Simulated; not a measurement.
NaFeAs

Method: PBE, scalar-relativistic; collinear spin; PAW, 420 eV, 8×8×4 k-mesh, Gaussian smearing of 0.05 eV; PAW files: the program's generated set soft_2.

```yaml
crystal:
  lattice:
    - [3.95030, 0.00000, 0.00000]
    - [0.00000, 3.95030, 0.00000]
    - [0.00000, 0.00000, 6.99345]
  atoms:
    - { symbol: As, position: [0.50000, 0.00000, 0.19264] }
    - { symbol: As, position: [0.00000, 0.50000, 0.80736] }
    - { symbol: Fe, position: [0.00000, 0.00000, 0.00000] }
    - { symbol: Fe, position: [0.50000, 0.50000, 0.00000] }
    - { symbol: Na, position: [0.00000, 0.50000, 0.34896] }
    - { symbol: Na, position: [0.50000, 0.00000, 0.65104] }
```

The chain of runs began from a structure of the Materials Project database, expanded in volume; all values here are this work's own. Such entries can be computed or ordered models and not known phases.

Magnetic state: antiferromagnetic, site spin moments Fe 1.77, -1.77 μB.

Cell and atoms are those of this level's equilibrium.

The cell has space group P4/nmm (read at 0.01 Å). In it the stress is 0.01, 0.01, 0.03, 0.00, 0.00, 0.00 GPa and the largest force component 0.001 eV/Å. Each change below starts from this cell, without further relaxation. Stress is in GPa, positive in compression, in the order xx, yy, zz, yz, xz, xy; energies are counted from the cell above and are free energies with the smearing's entropy, which match forces and stress in a metal.

Question: One atom was moved along a Cartesian axis, and these forces appeared. Which atom, and about how far?
```
atom  Fx (eV/Å)     Fy      Fz
 As1      0.011  0.000   0.002
 As2      0.171  0.000   0.017
 Fe3      0.036  0.000   0.007
 Fe4     -0.005  0.000  -0.001
 Na5      0.036  0.000  -0.003
 Na6     -0.249  0.000  -0.021
```

Answer: Atom 6 (Na) is moved by 0.12 Å along x; the energy changes by 14.9 meV per cell.

Question: One atom was moved along a Cartesian axis, and these forces appeared. Which atom, and about how far?
```
atom  Fx (eV/Å)      Fy      Fz
 As1      0.000   0.004   0.001
 As2      0.000   0.071   0.002
 Fe3      0.000  -0.002   0.000
 Fe4      0.000   0.015   0.001
 Na5      0.000   0.015  -0.001
 Na6      0.000  -0.104  -0.003
```

Answer: Atom 6 (Na) is moved by 0.05 Å along y; the energy changes by 2.6 meV per cell.

Question: What stress follows from an engineering strain of -1 % in xz, atoms carried along?

Answer: 0.03, 0.01, 0.04, 0.00, 0.54, 0.00 GPa; the energy changes by 1.8 meV per cell.
```
atom  Fx (eV/Å)     Fy      Fz
 As1      0.075  0.000   0.002
 As2     -0.075  0.000  -0.002
 Fe3     -0.063  0.000  -0.001
 Fe4      0.063  0.000   0.001
 Na5      0.014  0.000   0.000
 Na6     -0.014  0.000   0.000
```
The change of the stress over the strain gives a clamped-atom stiffness of about 54 GPa for this component.
In a harmonic crystal the energy would rise by V(½Cε² − σ₀ε), with σ₀ the stress of the unstrained cell, = 1.8 meV, which matches.

Question: What stress follows from an engineering strain of 3 % in yz, atoms carried along?

Answer: 0.01, 0.15, 0.09, -1.62, 0.00, 0.00 GPa; the energy changes by 16.6 meV per cell.
| atom | Fx (eV/Å) | Fy | Fz |
| --- | --- | --- | --- |
| As1 | 0.000 | -0.224 | 0.014 |
| As2 | 0.000 | 0.224 | -0.014 |
| Fe3 | 0.000 | -0.189 | 0.012 |
| Fe4 | 0.000 | 0.189 | -0.012 |
| Na5 | 0.000 | -0.041 | 0.003 |
| Na6 | 0.000 | 0.041 | -0.003 |
The change of the stress over the strain gives a clamped-atom stiffness of about 54 GPa for this component.
In a harmonic crystal the energy would rise by V(½Cε² − σ₀ε), with σ₀ the stress of the unstrained cell, = 16.6 meV, which matches.

Question: All atoms and the cell are disturbed at random:
```
CELL_PARAMETERS angstrom
3.91883 0.05368 0.00919
0.05368 3.98442 0.04591
0.01627 0.08128 6.95762
ATOMIC_POSITIONS crystal
As 0.45344 0.02068 0.18870
As 0.00863 0.53897 0.77937
Fe 0.00032 0.99018 0.00268
Fe 0.46004 0.51635 0.00878
Na 0.02327 0.45377 0.38661
Na 0.55429 0.98005 0.63386
```
Give the energy change, the stress and the forces.

Answer: 834.5 meV per cell; stress 2.63, 1.41, 1.61, 0.06, 3.74, -2.21 GPa. Spin moments: Fe 1.89, -2.08 μB.
```
atom  Fx (eV/Å)      Fy      Fz
 As1      1.796  -0.697   1.140
 As2     -0.176  -1.039   1.655
 Fe3     -1.717   0.856  -1.244
 Fe4      0.935   0.048  -0.939
 Na5     -0.290   0.338  -0.745
 Na6     -0.548   0.494   0.133
```

Question: All atoms and the cell are disturbed at random:
```
CELL_PARAMETERS angstrom
3.90218 -0.03157 -0.00279
-0.03157 3.96030 -0.02415
-0.00493 -0.04275 7.06005
ATOMIC_POSITIONS crystal
As 0.48601 0.00679 0.19141
As 0.00558 0.49582 0.81098
Fe 0.01168 0.00118 0.00400
Fe 0.49745 0.47807 0.99605
Na 0.98453 0.50618 0.34327
Na 0.51473 0.01196 0.65429
```
Give the energy change, the stress and the forces.

Answer: 127.7 meV per cell; stress 2.24, 0.02, 0.77, -0.52, 2.02, 0.92 GPa. Spin moments: Fe 1.62, -1.64 μB.
```
atom  Fx (eV/Å)      Fy      Fz
 As1      0.817  -0.578   0.238
 As2     -0.184   0.092  -0.189
 Fe3     -0.942  -0.287  -0.393
 Fe4      0.354   0.918   0.326
 Na5      0.063   0.025   0.090
 Na6     -0.107  -0.169  -0.071
```

The run wasn't fully tested for a lower electronic state. Site moments are of spin, integrated over atomic spheres.

Cost: 7 timed runs behind this (inputs of 6 atoms) needed 31 s to 1.7 min of wall time each (median 53 s), on 4 threads of Arm Neoverse V2. Launch command: `dft run input.yaml --threads 4 --pin off --max-ram 7168MiB --backend cpu --events-out ev --progress --plain --runs-dir out`. The hosts were shared, and the program was a development build.
